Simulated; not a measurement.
**K₂SnH₁₂N₆: a ladder of calculations**

Cell of run 1: a Materials Project structure (computed, not necessarily an observed phase).

Space group R-3:H (No. 148); a = 6.5414, c = 20.1162 Å, γ = 120.00°.

```csv
site,Wyckoff,site symmetry,x,y,z
K,6c,3.,0.0000,0.0000,0.1804
Sn,3a,-3.,0.0000,0.0000,0.0000
H4,18f,1,0.8493,0.1257,0.4089
H10,18f,1,0.2846,0.2492,0.7066
N,18f,1,0.6728,0.0669,0.4009
```

One atom of each set is listed; the run and its k-mesh use a cell of 21 atoms with edges of 7.70, 7.70, 7.70 Å.

All runs are DFT with the program (plane waves and PAW, scalar-relativistic unless spin–orbit coupling is named, Γ-centred meshes, Fermi–Dirac smearing where given) in this cell.

Run 1: PBE, atoms as given; 420 eV, 5×5×5 k-points, smearing 0.02 eV.
Run 2: r2SCAN, atoms as given; 500 eV, 5×5×5 k-points, smearing 0.02 eV.
Run 3: PBE with spin–orbit coupling, atoms as given; 420 eV, 5×5×5 k-points, smearing 0.02 eV.

```
run    K V_zz (η)  Sn V_zz (η)  H4 V_zz (η)  H10 V_zz (η)    N V_zz (η)
  1  -1.05 (0.00)  1.15 (0.00)  3.56 (0.09)   3.61 (0.08)  -6.10 (0.71)
  2             ?            ?            ?             ?             ?
  3  -1.05 (0.00)  1.18 (0.00)  3.56 (0.09)   3.61 (0.08)  -6.10 (0.71)
```

V_zz in 10²¹ V/m².

Task: Estimate the row of run 2.

Result: K: -1.08 (0.00); Sn: 0.89 (0.00); H4: 3.52 (0.10); H10: 3.57 (0.09); N: -6.39 (0.71). It lies nearest to run 1, from whose tensors on these sites it differs by 0.34 at most (largest principal value of the difference, on N). Taken one at a time, the functional (r2SCAN with its higher cutoff) moves the tensors on these sites by up to 0.34 (largest principal value of the change, on N), spin–orbit coupling by 0.03 (Sn).

With these PAW files V_zz is typically within 2 to 3 % of all-electron values, but misses above 10 % occur on Sn. In run 2 the atoms aren't at the calculated equilibrium (largest force 0.45 eV/Å).

Timing: 3 timed runs behind this (inputs of 21 atoms) needed 30 s to 4.7 min of wall time each, on one thread of Arm Neoverse V1. Launch command: `dft run input.yaml --threads 1 --pin off --max-ram 2560MiB --backend cpu --events-out ev --progress --plain --runs-dir out`. The hosts were shared, so the times are rough. The program was a development build.
